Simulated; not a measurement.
## MnSe: the effect of functional

Crystal: MnSe.

```
Se Mn
1.0
     0.00000    2.87067    2.87067
     2.87067    0.00000    2.87067
     2.87067    2.87067    0.00000
Se Mn
1 1
Cartesian
  4.3060 4.3060 4.3060
  0.0000 0.0000 0.0000
```

The cell isn't the ideal one: volume scaled by 0.96.

Alike in all runs:

| Item | Value |
| --- | --- |
| Program | unnamed code |
| Task | single point |
| Potentials or basis | built-in PAW |
| k mesh | 8 × 8 × 8 |
| Occupations | fermi-dirac, width 0.05 eV |
| Spin | collinear spin, ferromagnetic start |
| Starting moments | [0.0, 4.0] μB |

```csv
functional,cutoff,pressure (GPa),moment (μB)
LDA,420 eV (not typed: the program's choice for these potentials),-1.9,4.66
PBE,420 eV (not typed: the program's choice for these potentials),4.8,4.81
PBEsol,420 eV (not typed: the program's choice for these potentials),?,?
r2SCAN,500 eV (not typed: the program's choice for these potentials),6.3,5.00
```

What does the run with functional PBEsol give?

Pressure 1.5 GPa; moment 4.79 μB.

Caveats: a cell with one magnetic atom can't hold antiferromagnetic order, which such compounds often take; the PAW data sets come from PBE, with cores solved anew for the run's functional, which leaves a small shift of forces and pressure (some runs); the magnetic or orbital state may not be the lowest (some runs).

Wall time of the runs with 2 atoms in the input: PBEsol single point, 4.7 s; LDA single point, 5 s; PBE single point, 5.2 s; r2SCAN single point, 14 s. They ran on 2 threads of Arm Neoverse V1. Each time covers all that its run computed. The hosts were shared, so the times are rough. The program was a development build.
